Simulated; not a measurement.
# Sr2CuO3 (Immm): notebook, part 2 of 2

The steps go on from the part before.

**4. Band structure, LDA, spin-orbit coupling, no magnetisation**

input.yaml

```yaml
crystal:
  lattice:
    - [-1.7425, 1.956, 6.344]
    - [1.7425, -1.956, 6.344]
    - [1.7425, 1.956, -6.344]
  atoms:
    - { symbol: Sr, position: [0.8524, 0.3524, 0.5] }
    - { symbol: Sr, position: [0.1476, 0.6476, 0.5] }
    - { symbol: Cu, position: [0.5, 0.0, 0.5] }
    - { symbol: O, position: [0.0, 0.0, 0.0] }
    - { symbol: O, position: [0.654, 0.154, 0.5] }
    - { symbol: O, position: [0.346, 0.846, 0.5] }
hamiltonian:
  xc: lda
  pseudopotentials: { kind: paw_fr }
magnetization:
  noncollinear: true
  spin_orbit: true
kpoints:
  mp_grid: { grid: [7, 7, 7] }
  band_path:
    path:
      - [[0.0, 0.0, 0.0], [-0.2688607619, 0.2688607619, 0.2688607619], [-0.4950950209, 0.4950950209, 0.042626503], [-0.5, 0.5, 0.0], [-0.75, 0.25, 0.25], [-0.5, 0.0, 0.5], [-0.7311392381, -0.2688607619, 0.7311392381], [-0.5, -0.5, 0.5], [0.0, 0.0, 0.0], [-0.2737657411, 0.2737657411, -0.2737657411], [-0.5, 0.0, 0.0], [-0.75, 0.25, 0.25]]
      - [[-0.5049049791, 0.5049049791, -0.042626503], [-0.2737657411, 0.2737657411, -0.2737657411]]
      - [[-0.7262342589, -0.2737657411, 0.2737657411], [-0.5, -0.5, 0.5]]
    npoints: 14
scf:
  occupations: { method: fermi_dirac, width: 0.05 }
  n_extra_bands: 15
output:
  forces: true
  stress: true
  eigenvalues: true
  fatbands: false
  write_density: true
  write_potential: true
  elf: true
  volumetric_format: npy
```

Potentials or basis: built-in PAW.

Command:

```
> dft run input.yaml --threads 2 --pin off --max-ram 5632MiB --backend cpu --events-out ev --progress --plain --runs-dir out
```

What it wrote:

```text
Warning: RAYON_NUM_THREADS=2 ignored (pool sized by the plan → 2); use --threads N
[... 97 lines left out ...]
  k-point 2: bands = ["-102.1265", "-102.1265", "-61.7141", "-61.7141", "-59.1780", "-59.1780", "-59.0125", "-59.0125", "-23.5056", "-23.5056", "-23.4554", "-23.4554", "-8.1423", "-8.1423", "-7.6223", "-7.6223", "-7.4942", "-7.4942", "-6.2634", "-6.2634", "-6.0007", "-6.0007", "-5.3395", "-5.3395", "-5.0124", "-5.0124", "-4.8627", "-4.8627", "-4.7009", "-4.7009", "4.0746", "4.0746", "5.0402", "5.0402", "5.3093", "5.3093", "5.8567", "5.8567", "6.2421", "6.2421", "6.6887", "6.6887", "6.8157", "6.8157", "7.1426", "7.1426", "7.8710", "7.8710", "8.0399", "8.0399", "8.1439", "8.1439", "8.2249", "8.2249", "8.4923", "8.4923", "10.1574", "10.1574", "12.6924", "12.6924", "14.3126", "14.3126", "14.6939", "14.6939", "16.1280", "16.1280", "16.1908", "16.1908", "16.8987", "16.8987", "17.1169", "17.1169"]
  k-point 63: bands = ["-102.1265", "-102.1265", "-61.7141", "-61.7141", "-59.1780", "-59.1780", "-59.0122", "-59.0122", "-23.5527", "-23.5527", "-23.4994", "-23.4994", "-8.4464", "-8.4464", "-7.3569", "-7.3569", "-6.8435", "-6.8435", "-6.2689", "-6.2689", "-6.0383", "-6.0383", "-5.3396", "-5.3396", "-5.1793", "-5.1793", "-4.8989", "-4.8989", "-4.6704", "-4.6704", "5.1206", "5.1206", "5.5231", "5.5231", "6.2687", "6.2687", "6.3071", "6.3071", "6.3902", "6.3902", "6.5341", "6.5341", "7.0015", "7.0015", "7.1199", "7.1199", "7.4103", "7.4103", "7.6244", "7.6244", "7.9185", "7.9185", "8.4625", "8.4625", "8.5643", "8.5643", "8.6056", "8.6056", "12.5744", "12.5744", "13.9641", "13.9641", "14.2224", "14.2224", "15.0982", "15.0982", "15.1526", "15.1526", "15.9437", "15.9437", "16.6662", "16.6662"]
```

rho_z.tsv:

```text
# z_ang	rho[e/angstrom^3]	m_x[e/angstrom^3]	m_y[e/angstrom^3]	m_z[e/angstrom^3]	m_norm[e/angstrom^3]
# format = dft-planar-average/11
# lattice	-1.742500000	1.956000000	6.344000000
# lattice	1.742500000	-1.956000000	6.344000000
# lattice	1.742500000	1.956000000	-6.344000000
# sites	6
# site	38	0.000000000	1.956000000	4.471251200
# site	38	1.742500000	0.000000000	1.872748800
# site	29	0.000000000	1.956000000	0.000000000
# site	8	0.000000000	0.000000000	0.000000000
# site	8	0.000000000	1.956000000	1.953952000
# site	8	1.742500000	-0.000000000	4.390048000
0.000000	2.864411e-1	0.000000e0	0.000000e0	0.000000e0	0.000000e0
0.285982	2.828504e-1	0.000000e0	0.000000e0	0.000000e0	0.000000e0
0.571964	2.753564e-1	0.000000e0	0.000000e0	0.000000e0	0.000000e0
0.857946	2.726634e-1	0.000000e0	0.000000e0	0.000000e0	0.000000e0
1.143928	2.875390e-1	0.000000e0	0.000000e0	0.000000e0	0.000000e0
1.429910	3.338598e-1	0.000000e0	0.000000e0	0.000000e0	0.000000e0
[... 16 lines left out ...]
6.291605	2.753564e-1	0.000000e0	0.000000e0	0.000000e0	0.000000e0
6.577587	2.828504e-1	0.000000e0	0.000000e0	0.000000e0	0.000000e0
```

Run time: 3.3 min. Hardware: 2 threads of Arm Neoverse V1, shared host; peak memory 1.5 GiB.

What came out:

| Quantity | Value |
| --- | --- |
| Free energy | -15117.3328 eV |
| Pressure | -6.2 GPa |
| Largest force | 0.181 eV/Å |
| Band gap on the k mesh | none (metal or under the smearing width) |

Forces on the atoms (eV/Å):
```
Sr   0.000  0.000  0.181
Sr   0.000  0.000 -0.181
Cu   0.000  0.000  0.000
O    0.000  0.000  0.000
O    0.000  0.000 -0.169
O    0.000  0.000  0.169
```

Stress tensor (GPa, compression positive):
```
-4.12  0.00  0.00
 0.00 -6.27  0.00
 0.00  0.00 -8.28
```

Levels at the corners of the path, in eV from the Fermi level:
```tsv
point	band 53	band 54	band 55	band 56	band 57	band 58	band 59	band 60
Γ	-1.74	-1.74	-1.60	-1.60	-1.47	-1.47	1.42	1.42
X	-2.13	-2.13	-2.03	-2.03	-1.28	-1.28	3.25	3.25
L	-1.58	-1.58	-1.42	-1.42	0.62	0.62	1.03	1.03
T	-1.58	-1.58	-1.41	-1.41	0.66	0.66	0.93	0.93
W	-1.59	-1.59	-1.41	-1.41	0.63	0.63	1.01	1.01
R	-2.05	-2.05	-2.03	-2.03	-1.30	-1.30	3.26	3.26
X1	-2.13	-2.13	-2.03	-2.03	-1.28	-1.28	3.25	3.25
Z	-1.65	-1.65	-1.46	-1.46	-1.34	-1.34	2.04	2.04
Γ	-1.74	-1.74	-1.60	-1.60	-1.47	-1.47	1.42	1.42
Y	-1.52	-1.52	-1.44	-1.44	0.52	0.52	4.24	4.24
S	-1.50	-1.50	-1.41	-1.41	0.55	0.55	4.26	4.26
W	-1.59	-1.59	-1.41	-1.41	0.63	0.63	1.01	1.01
L1	-1.58	-1.58	-1.42	-1.42	0.62	0.62	1.03	1.03
Y	-1.52	-1.52	-1.44	-1.44	0.52	0.52	4.24	4.24
Y1	-1.52	-1.52	-1.44	-1.44	0.52	0.52	4.24	4.24
Z	-1.65	-1.65	-1.46	-1.46	-1.34	-1.34	2.04	2.04
```

Caveat: the pressure holds a Pulay correction of +0.6 GPa for the finite cutoff; the run has no spin polarisation; semilocal functionals often make such compounds metallic where correlation or magnetic order opens a gap, which also shifts bond lengths; the PAW data sets come from PBE, with cores solved anew for the run's functional, which leaves a small shift of forces and pressure.

**5. Summary**

```csv
level,spin,gap on the mesh (eV),pressure (GPa),largest force (eV/Å)
PBE,off,none,3.2,0.19
LDA,off,none,-6.2,0.18
LDA,"SOC, no magnetisation",none,-6.2,0.18
```

Alike in all rows: task band structure; potentials or basis built-in PAW; cell as given; k mesh 7 × 7 × 7; cutoff (eV) 420; smearing fermi-dirac 0.05 eV.

The pressure there spans -6.2 GPa (LDA) to 3.2 GPa (PBE); a positive pressure means that this level wants a larger cell, a negative one a smaller.

Caveats: semilocal functionals often make such compounds metallic where correlation or magnetic order opens a gap, which also shifts bond lengths; an odd number of electrons without spin polarisation forces a metal (some runs); a magnetic or distorted state may lie lower (some runs); the PAW data sets come from PBE, with cores solved anew for the run's functional, which leaves a small shift of forces and pressure (some runs).

Absolute energies hang on the potentials; compare differences alone.
